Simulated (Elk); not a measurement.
# In2Au (Fm-3m) in Elk: reference runs

How does In2Au come out in PBEsol? The cell is run as given and disturbed.

All numbers are computed with Elk 11.2.3 (patched build); they aren't measurements. Logs are shortened: lines on timing, memory, paths and dates and some standing lists are left out, and cuts for length are marked.

**1. The crystal as given**

Symmetry: Fm-3m, No. 225, cubic system. Conventional cell: a = 6.502 Å, b = 6.502 Å, c = 6.502 Å, α = 90.00°, β = 90.00°, γ = 90.00°. Au (site symmetry m-3m) is surrounded by 8 In at 2.82 Å. In (site symmetry -43m) has 4 Au at 2.82 Å as nearest neighbours.

**2. Single point, PBEsol**

The input, elk.in:

```
tasks
  0
  33
  43
  53

xctype
  22

rgkmax
  10.0

gmaxvr
  20.0

lmaxapw
  10

lmaxo
  8

nrmtscf
  1.5

nxlo
  2

lorbcnd
  .true.

nempty
  8

epspot
  1e-06

epsengy
  1e-05

maxscl
  120

stype
  3

swidth
  0.001837466

tforce
  .true.

plot3d
  0 0 0
  1 0 0
  0 1 0
  0 0 1
  23 23 23

tshift
  .false.

sppath
  './'

avec
  0.00000000000 6.14349963116 6.14349963116
  6.14349963116 0.00000000000 6.14349963116
  6.14349963116 6.14349963116 0.00000000000

atoms
  2
  'Au.in'
  1
  0.0000000000 0.0000000000 0.0000000000   0.000 0.000 0.000
  'In.in'
  2
  0.7500000000 0.7500000000 0.7500000000   0.000 0.000 0.000
  0.2500000000 0.2500000000 0.2500000000   0.000 0.000 0.000

ngridk
  7 7 7
```

The input, Au.in:

```
 'Au'                                       : spsymb
 'gold'                                     : spname
  -79.0000                                  : spzn
   359048.0562                              : spmass
  0.225018E-06    2.5900    44.0868    700    : rminsp, rmt, rmaxsp, nrmt
  22                                        : nstsp
   1   0   1   2.00000  T                   : nsp, lsp, ksp, occsp, spcore
   2   0   1   2.00000  T
   2   1   1   2.00000  T
   2   1   2   4.00000  T
   3   0   1   2.00000  T
   3   1   1   2.00000  T
   3   1   2   4.00000  T
   3   2   2   4.00000  T
   3   2   3   6.00000  T
   4   0   1   2.00000  T
   4   1   1   2.00000  T
   4   1   2   4.00000  T
   4   2   2   4.00000  T
   4   2   3   6.00000  T
   4   3   3   6.00000  F
   4   3   4   8.00000  F
   5   0   1   2.00000  T
   5   1   1   2.00000  F
   5   1   2   4.00000  F
   5   2   2   4.00000  F
   5   2   3   6.00000  F
   6   0   1   1.00000  F
   1                                        : apword
    0.1500   0  F                           : apwe0, apwdm, apwve
   0                                        : nlx
   7                                        : nlorb
   0   2                                    : lorbl, lorbord
    0.1500   0  F                           : lorbe0, lorbdm, lorbve
    0.1500   1  F
   1   2                                    : lorbl, lorbord
    0.1500   0  F                           : lorbe0, lorbdm, lorbve
    0.1500   1  F
   2   2                                    : lorbl, lorbord
    0.1500   0  F                           : lorbe0, lorbdm, lorbve
    0.1500   1  F
   3   2                                    : lorbl, lorbord
    0.1500   0  F                           : lorbe0, lorbdm, lorbve
    0.1500   1  F
   3   2                                    : lorbl, lorbord
    0.1500   0  F                           : lorbe0, lorbdm, lorbve
   -2.9275   0  T
   1   2                                    : lorbl, lorbord
    0.1500   0  F                           : lorbe0, lorbdm, lorbve
   -2.0422   0  T
   2   2                                    : lorbl, lorbord
    0.1500   0  F                           : lorbe0, lorbdm, lorbve
   -0.2406   0  T
```

The input, In.in:

```
 'In'                                       : spsymb
 'indium'                                   : spname
  -49.0000                                  : spzn
   209300.4102                              : spmass
  0.285714E-06    2.4000    54.7600    600    : rminsp, rmt, rmaxsp, nrmt
  16                                        : nstsp
   1   0   1   2.00000  T                   : nsp, lsp, ksp, occsp, spcore
   2   0   1   2.00000  T
   2   1   1   2.00000  T
   2   1   2   4.00000  T
   3   0   1   2.00000  T
   3   1   1   2.00000  T
   3   1   2   4.00000  T
   3   2   2   4.00000  T
   3   2   3   6.00000  T
   4   0   1   2.00000  T
   4   1   1   2.00000  F
   4   1   2   4.00000  F
   4   2   2   4.00000  F
   4   2   3   6.00000  F
   5   0   1   2.00000  F
   5   1   1   1.00000  F
   1                                        : apword
    0.1500   0  F                           : apwe0, apwdm, apwve
   0                                        : nlx
   5                                        : nlorb
   0   2                                    : lorbl, lorbord
    0.1500   0  F                           : lorbe0, lorbdm, lorbve
    0.1500   1  F
   1   2                                    : lorbl, lorbord
    0.1500   0  F                           : lorbe0, lorbdm, lorbve
    0.1500   1  F
   2   2                                    : lorbl, lorbord
    0.1500   0  F                           : lorbe0, lorbdm, lorbve
    0.1500   1  F
   1   2                                    : lorbl, lorbord
    0.1500   0  F                           : lorbe0, lorbdm, lorbve
   -2.7840   0  T
   2   2                                    : lorbl, lorbord
    0.1500   0  F                           : lorbe0, lorbdm, lorbve
   -0.6687   0  T
```

Potentials or basis: APW+lo converged.

Launch:

```sh
> OMP_NUM_THREADS=4 elk
```

INFO.OUT:

```text
┌─────────────────────────┐
│ Elk code version 11.2.3 │
└─────────────────────────┘

All units are atomic (Hartree, Bohr, etc.)

┌─────────────────────────────────────────────────┐
│ Ground-state run starting from atomic densities │
└─────────────────────────────────────────────────┘

Lattice vectors :
   0.000000000       6.143499631       6.143499631
   6.143499631       0.000000000       6.143499631
   6.143499631       6.143499631       0.000000000

Reciprocal lattice vectors :
 -0.5113685753      0.5113685753      0.5113685753
  0.5113685753     -0.5113685753      0.5113685753
  0.5113685753      0.5113685753     -0.5113685753

Unit cell volume      :    463.7431474
Brillouin zone volume :   0.5348870702

Muffin-tin inner radius fraction :   0.1000000000E-01

Nuclei treated as point charges

Species : 1 (Au)
 parameters loaded from : Au.in
 name : gold
 nuclear charge    :   -79.00000000
 electronic charge :    79.00000000
 atomic mass :    359048.0562
 muffin-tin radius :    2.590000000
 number of radial points in muffin-tin :   1049
 inner part over the whole radius :   0.9939097591E-02
 number on inner part of muffin-tin    :    759
 approximate nuclear radius :   0.1033733540E-03
 number of mesh points to nuclear radius :    412
 atomic positions (lattice), magnetic fields (Cartesian) :
  1 :   0.00000000  0.00000000  0.00000000    0.00000000  0.00000000  0.00000000

Species : 2 (In)
 parameters loaded from : In.in
 name : indium
 nuclear charge    :   -49.00000000
 electronic charge :    49.00000000
 atomic mass :    209300.4102
 muffin-tin radius :    2.400000000
 number of radial points in muffin-tin :    897
 inner part over the whole radius :   0.9887719574E-02
 number on inner part of muffin-tin    :    644
 approximate nuclear radius :   0.8768807633E-04
 number of mesh points to nuclear radius :    337
 atomic positions (lattice), magnetic fields (Cartesian) :
  1 :  -0.25000000 -0.25000000 -0.25000000    0.00000000  0.00000000  0.00000000
  2 :   0.25000000  0.25000000  0.25000000    0.00000000  0.00000000  0.00000000

Total number of atoms per unit cell :    3
Total muffin-tin volume :    188.5876246
 ratio of muffin-tin to unit cell volume :   0.4066639597

Spin treatment :
 spin-unpolarised

Number of Bravais lattice symmetries :   48
Number of crystal symmetries         :   48
Crystal has inversion symmetry
Real symmetric eigensolver will be used

k-point grid :      7     7     7
k-point offset :    0.000000000       0.000000000       0.000000000
k-point set is reduced with full crystal symmetry group
Total number of k-points :       20

Muffin-tin radius times maximum |G+k| :    10.00000000
 using average radius
Maximum |G+k| for APW functions       :    4.059539919
Maximum (1/2)|G+k|²                   :    8.239932176
Maximum |G| for potential and density :    20.00000000
Constant for pseudocharge density :   13
 order of it for each species :   20  20
 order of it for pair densities of each species (exact exchange by exxq0 0: 22) :   20  18
Radial integration step length :    1

G-vector grid sizes :     56    56    56
Number of G-vectors :    62583

Maximum angular momentum used for
 APW functions            :   10
 outer part of muffin-tin :    8
 inner part of muffin-tin :    2

Total nuclear charge    :   -177.0000000
Total core charge       :    108.0000000
Total valence charge    :    69.00000000
Total excess charge     :    0.000000000
Total electronic charge :    177.0000000

Effective Wigner radius, rₛ :   0.8552082397

Number of empty states         :     24
Total number of valence states :     59
Total number of core states    :    108

Conduction state local-orbitals added automatically
Third-order local-orbitals added for an l without core states : F
Total number of local-orbitals :    360

Exchange-correlation functional :     22     0     0
 PBEsol, Phys. Rev. Lett. 100, 136406 (2008)
 gradient requirement :    1
 generalised gradient approximation (GGA)

Smearing type :    3
[... 16 lines left out ...]

Energies :
 Fermi                       :     0.15069153526160
 sum of occupied eigenvalues :     -18807.332300111
 electron kinetic            :      34221.904805086
 core electron kinetic       :      32927.561517439
 Coulomb                     :     -64352.254414166
 Coulomb potential           :     -52154.657408061
 nuclear-nuclear             :     -2778.5753176849
 electron-nuclear            :     -71049.509819214
 Madelung                    :     -38274.925710136
 xc potential                :     -874.57969713659
 exchange                    :     -662.82539800611
 correlation                 :     -11.404554322244
 electron entropic           :    -0.35200108720511E-03
 total energy                :     -30804.579913409

Density of states at Fermi energy :    28.09565513
 (states/Hartree/unit cell)
[... 6 lines left out ...]
Charges :
 core                        :    108.0000000
 valence                     :    69.00000000
 interstitial                :    5.678427168
 muffin-tins (core leakage)
  species : 1 (Au)
   atom 1                    :    77.45435663     (  0.3370452529E-03)
  species : 2 (In)
   atom 1                    :    46.93360810     (  0.4153417725E-03)
   atom 2                    :    46.93360810     (  0.4153417725E-03)
 total in muffin-tins        :    171.3215728
 total calculated charge     :    176.9989152
 total charge                :    177.0000000
 error                       :   0.1084824461E-02

┌─────────────────┐
│ Loop number : 2 │
└─────────────────┘

Energies :
 Fermi                       :     0.15163813868245
 sum of occupied eigenvalues :     -18807.437776093
 electron kinetic            :      34221.744610634
 core electron kinetic       :      32927.363499384
 Coulomb                     :     -64352.648032764
 Coulomb potential           :     -52154.154727857
 nuclear-nuclear             :     -2778.5753176849
 electron-nuclear            :     -71050.804633961
 Madelung                    :     -38275.570668836
 xc potential                :     -875.02765887018
 exchange                    :     -662.84685988517
 correlation                 :     -11.404785548883
 electron entropic           :    -0.35607273154628E-03
 total energy                :     -30805.155423637

Density of states at Fermi energy :    28.46763866
 (states/Hartree/unit cell)
[... 6 lines left out ...]
Charges :
 core                        :    108.0000000
 valence                     :    69.00000000
 interstitial                :    5.666809168
 muffin-tins (core leakage)
  species : 1 (Au)
   atom 1                    :    77.46985894     (  0.3360229156E-03)
  species : 2 (In)
   atom 1                    :    46.93166595     (  0.4151127410E-03)
   atom 2                    :    46.93166595     (  0.4151127410E-03)
 total in muffin-tins        :    171.3331908
 total calculated charge     :    176.9989166
 total charge                :    177.0000000
 error                       :   0.1083357063E-02

RMS change in Kohn-Sham potential (target) :   0.1882006817     (  0.1000000000E-05)
Absolute change in total energy (target)   :   0.5755102279     (  0.1000000000E-04)

[... 15 loops left out; their totals and residuals stand in TOTENERGY.OUT and RMSDVS.OUT ...]

┌──────────────────┐
│ Loop number : 18 │
└──────────────────┘

Energies :
 Fermi                       :     0.28581710727562
 sum of occupied eigenvalues :     -18792.261021179
 electron kinetic            :      34234.769798659
 core electron kinetic       :      32928.813667000
 Coulomb                     :     -64363.734153751
 Coulomb potential           :     -52138.789508263
 nuclear-nuclear             :     -2778.5753176849
 electron-nuclear            :     -71088.122826476
 Madelung                    :     -38294.339399620
 xc potential                :     -888.24131157483
 exchange                    :     -663.50722033937
 correlation                 :     -11.412045050689
 electron entropic           :    -0.52434794222280E-03
 total energy                :     -30803.884144830

Density of states at Fermi energy :    52.63035059
 (states/Hartree/unit cell)
[... 6 lines left out ...]
Charges :
 core                        :    108.0000000
 valence                     :    69.00000000
 interstitial                :    5.308855038
 muffin-tins (core leakage)
  species : 1 (Au)
   atom 1                    :    77.83937090     (  0.3036389749E-03)
  species : 2 (In)
   atom 1                    :    46.92588703     (  0.4000109308E-03)
   atom 2                    :    46.92588703     (  0.4000109308E-03)
 total in muffin-tins        :    171.6911450
 total calculated charge     :    176.9989653
 total charge                :    177.0000000
 error                       :   0.1034749185E-02

RMS change in Kohn-Sham potential (target) :   0.9574618830E-08 (  0.1000000000E-05)
Absolute change in total energy (target)   :   0.5068861356E-05 (  0.1000000000E-04)

Convergence targets achieved

┌──────────────────┐
│ Loop number : 19 │
└──────────────────┘

Energies :
 Fermi                       :     0.28581710730007
 sum of occupied eigenvalues :     -18792.261021061
 electron kinetic            :      34234.769798732
 core electron kinetic       :      32928.813667001
 Coulomb                     :     -64363.734153751
 Coulomb potential           :     -52138.789508316
 nuclear-nuclear             :     -2778.5753176849
 electron-nuclear            :     -71088.122826403
 Madelung                    :     -38294.339399593
 xc potential                :     -888.24131147806
 exchange                    :     -663.50722033813
 correlation                 :     -11.412045050615
 electron entropic           :    -0.52434794390556E-03
 total energy                :     -30803.884144755

Density of states at Fermi energy :    52.63035079
 (states/Hartree/unit cell)
[... 6 lines left out ...]
Charges :
 core                        :    108.0000000
 valence                     :    69.00000000
 interstitial                :    5.308855036
 muffin-tins (core leakage)
  species : 1 (Au)
   atom 1                    :    77.83937090     (  0.3036389759E-03)
  species : 2 (In)
   atom 1                    :    46.92588703     (  0.4000109304E-03)
   atom 2                    :    46.92588703     (  0.4000109304E-03)
 total in muffin-tins        :    171.6911450
 total calculated charge     :    176.9989653
 total charge                :    177.0000000
 error                       :   0.1034749185E-02

┌──────────────────────────────┐
│ Self-consistent loop stopped │
└──────────────────────────────┘

Warning : core states of species 1 leak from the muffin-tin :   0.3036389759E-03

Warning : core states of species 2 leak from the muffin-tin :   0.4000109304E-03

Wrote STATE.OUT

Warning : forces can be off the total's slope at a low rgkmax or by a GGA

Forces :
 species :    1 (Au)
  atom :    1
   Hellmann-Feynman          :    -0.00000000    0.00000000   -0.00000000
   IBS                       :     0.00000000   -0.00000000    0.00000000
   total force               :    -0.00000000    0.00000000   -0.00000000
   total magnitude           :     0.00000000
 species :    2 (In)
  atom :    1
   Hellmann-Feynman          :    -0.00000000    0.00000000   -0.00000000
   IBS                       :     0.00000000   -0.00000000    0.00000000
   total force               :     0.00000000   -0.00000000    0.00000000
   total magnitude           :     0.00000000
  atom :    2
   Hellmann-Feynman          :    -0.00000000   -0.00000000    0.00000000
   IBS                       :     0.00000000    0.00000000   -0.00000000
   total force               :    -0.00000000    0.00000000   -0.00000000
   total magnitude           :     0.00000000
```

It took 66 s on 4 threads of Arm Neoverse V2, shared host; peak memory 0.44 GiB.

Results:

| Quantity | Value |
| --- | --- |
| Free energy | -838216.3893 eV |
| Band gap on the k mesh | none (metal or under the smearing width) |
| Density of states at the Fermi level | 1.93 states/eV per cell |

Caveat: some core charge leaks from the spheres.

[end of part 1 of 2]
